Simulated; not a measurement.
## WN2: ab initio molecular dynamics

Theory: DFT PBE, scalar-relativistic, plane waves, PAW. The runs took a 420 eV cutoff, a shifted (0.5, 0.5, 0.5 steps) 2×2×2 mesh and Fermi–Dirac smearing (0.22 eV). The mesh is coarse. Spin–orbit coupling is left out, which matters for the heavy elements here. No spin polarisation.

18 atoms, starting at 1.10 times the perfect crystal's volume (space group P6_3/mmc, the cell as given, not relaxed at this level); Langevin thermostat at 2600 K (friction 0.02 fs⁻¹), fixed cell; 88 steps of 4 fs. The run is short and not equilibrated. The time step is on the long side.

First frame:

```
W N
1.0
     4.52535   -2.61271    0.00000
     0.00000    5.22542    0.00000
     0.00000    0.00000    8.01194
W N
6 12
Cartesian
  0.0000 1.7418 6.0090
  3.0169 1.7418 6.0090
  1.5084 4.3545 6.0090
  1.5084 0.8709 2.0030
  0.0000 3.4836 2.0030
  3.0169 3.4836 2.0030
  0.0000 0.0000 7.2876
  3.0169 0.0000 7.2876
  1.5084 2.6127 7.2876
  0.0000 0.0000 0.7244
  3.0169 0.0000 0.7244
  1.5084 2.6127 0.7244
  0.0000 0.0000 3.2816
  3.0169 0.0000 3.2816
  1.5084 2.6127 3.2816
  0.0000 0.0000 4.7303
  3.0169 0.0000 4.7303
  1.5084 2.6127 4.7303
```

* Mean temperature over the second half: 2233 K
* Mean pressure over the second half (kinetic part included): -11.4 GPa
* Mean potential energy above the perfect crystal (as given, at volume ratio 1; besides heat the difference comes from the volume, 10 % larger, and the crystal's own forces of up to 0.07 eV/Å and pressure of 3.3 GPa; its own run had another smearing, without effect beside its gap): 363 meV/atom
* Mean-square drift of N from first to last step (mean shift of all atoms removed): 0.02 Å²
* Mean-square drift of W from first to last step (mean shift of all atoms removed): 0.02 Å²

Pair distribution functions g(r), second half of the run, up to half the cell's height:

| r (Å) | N-N | N-W |
| --- | --- | --- |
| 1.05 | 0.0 | 0.0 |
| 1.15 | 0.1 | 0.0 |
| 1.25 | 0.5 | 0.0 |
| 1.35 | 1.6 | 0.0 |
| 1.45 | 2.1 | 0.0 |
| 1.55 | 1.0 | 0.0 |
| 1.65 | 0.3 | 0.0 |
| 1.75 | 0.1 | 0.0 |
| 1.85 | 0.1 | 0.2 |
| 1.95 | 0.1 | 1.8 |
| 2.05 | 0.0 | 4.3 |
| 2.15 | 0.0 | 4.2 |

Along the run (potential energy from its first value; pressure with the kinetic part):

| t (fs) | T (K) | ΔE_pot (meV/atom) | P (GPa) |
| --- | --- | --- | --- |
| 0.0 | 2456 | 0.0 | -22.6 |
| 12.0 | 1399 | 244.1 | -15.0 |
| 24.0 | 2093 | 277.7 | -16.0 |
| 36.0 | 2414 | 230.0 | -15.5 |
| 48.0 | 1655 | 389.7 | -6.2 |
| 60.0 | 3110 | 260.4 | -12.6 |
| 72.0 | 2612 | 208.6 | -16.6 |
| 84.0 | 2081 | 274.1 | -13.9 |
| 96.0 | 3122 | 236.3 | -14.1 |
| 108.0 | 1971 | 340.6 | -10.4 |
| 120.0 | 1664 | 335.9 | -13.0 |
| 132.0 | 1743 | 333.7 | -12.6 |
| 144.0 | 2103 | 341.7 | -11.2 |
| 156.0 | 1856 | 411.7 | -4.4 |
| 168.0 | 2022 | 351.0 | -5.6 |
| 180.0 | 1924 | 367.0 | -8.1 |
| 192.0 | 2504 | 285.0 | -11.7 |
| 204.0 | 1977 | 279.0 | -11.7 |
| 216.0 | 3435 | 240.1 | -8.0 |
| 228.0 | 2691 | 306.5 | -5.3 |
| 240.0 | 1915 | 339.3 | -7.9 |
| 252.0 | 2687 | 231.0 | -12.3 |
| 264.0 | 2374 | 248.0 | -15.4 |
| 276.0 | 2686 | 292.3 | -13.6 |
| 288.0 | 2222 | 291.8 | -13.1 |
| 300.0 | 1645 | 366.7 | -8.8 |
| 312.0 | 1608 | 331.2 | -9.5 |
| 324.0 | 1971 | 286.9 | -10.6 |
| 336.0 | 1829 | 263.0 | -15.6 |
| 348.0 | 1907 | 237.1 | -16.8 |

Cost: 1 run of about 9.5 core-minutes (earlier runs that led there not counted), on Arm Neoverse V2 (shared hosts).